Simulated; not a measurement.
# ScCuO2, a database entry at a rescaled volume

```yaml
crystal:
  lattice:
    - [3.19878, 0.00000, 0.00000]
    - [-1.59939, 2.77023, 0.00000]
    - [0.00000, 0.00000, 11.33272]
  atoms:
    - { symbol: Cu, position: [0.33330, 0.66670, 0.25000] }
    - { symbol: Cu, position: [0.66660, 0.33330, 0.75000] }
    - { symbol: Sc, position: [0.00000, 0.00000, 0.00000] }
    - { symbol: Sc, position: [0.00000, 0.00000, 0.50000] }
    - { symbol: O, position: [0.33330, 0.66670, 0.08955] }
    - { symbol: O, position: [0.66660, 0.33330, 0.58955] }
    - { symbol: O, position: [0.33330, 0.66670, 0.41045] }
    - { symbol: O, position: [0.66670, 0.33340, 0.91045] }
```

Method: PBE, with U_eff = 2.86 eV on Cu d (all-electron-ortho-atomic projectors), no spin polarisation; PAW, plane waves to 420 eV, 9×9×3 Γ-centred mesh, fermi-dirac occupations (width 0.0948 eV), atoms fixed.

(1) Where is the largest force?

(2) Is the cell too large or too small?

(3) Is there a gap, and of what kind?

(4) Give the Bader charges.

Origin: a database entry at a rescaled volume.

Answers

(1) The largest is on O5 (and as large on other atoms): 0.26 eV/Å, components (0.00, 0.00, -0.26). It makes 180° with the line to a nearest neighbour, Cu1 at 1.82 Å, pointing away from it.

(2) The pressure is 6.1 GPa (compression positive), so with the atoms held at these fractions the cell would first expand. The principal stresses 4.7, 4.7, 9.0 GPa differ, so its shape would change too.

(3) The gap is 2.79 eV, indirect (the least direct gap found is 2.82 eV).

(4) Bader charges in e: Sc +2.03, Cu +0.54, O -1.28. In the mean Sc gives up most and O takes most.

The run behind this (8 atoms in its input) took 73 s (wall time) on one thread (processor not recorded). The program was a development build.
